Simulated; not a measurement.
CuS: the effect of Hubbard term

CuS:

```
Cu S
1.0
     0.00000    2.43990    2.43990
     2.43990    0.00000    2.43990
     2.43990    2.43990    0.00000
Cu S
1 1
Direct
  0.00000 0.00000 0.00000
  0.50000 0.50000 0.50000
```

Measurements of this composition are mostly on another form, of space group No. 194.

Alike in all runs:

```yaml
Program: an electronic-structure code
Task: single point
Functional: PBEsol
Potentials_or_basis: all-electron LAPW, scalar-relativistic
Cutoff: 255 eV (chosen from the basis error)
Basis_error_allowed: 0.001 eV/atom
k_mesh: 9 × 9 × 9
Occupations: fermi-dirac, width 0.05 eV
Spin: no spin polarisation
```

```tsv
Hubbard term	pressure (GPa)
none	?
Cu d U = 2 eV	-4.7
Cu d U = 3 eV	-4.4
Cu d U = 4 eV	-4.0
Cu d U = 5 eV	-3.5
Cu d U = 6 eV	-3.1
Cu d U = 8 eV	-2.0
```

**Question.** What does the run with Hubbard term none give?

**Answer.** Pressure -5.3 GPa.

Worked out: A parabola through the other rows of the pressure, of slope 0.239 GPa per eV there, extrapolates to -5.3 GPa, against the run's -5.3.

Caveats: the run has no spin polarisation; U is the effective U less J, on atomic orbitals that reach past the spheres (some runs); U without spin polarisation on a metal has little footing (some runs).

Wall times with 2 atoms in the input: PBEsol single point, 8.1 s; PBEsol+U single point (6 runs), 9.2 to 9.3 s each. They ran on one thread of Arm Neoverse V2. The times give a sense of scale, and aren't a controlled comparison. The hosts were shared with other jobs. The program was a development build.
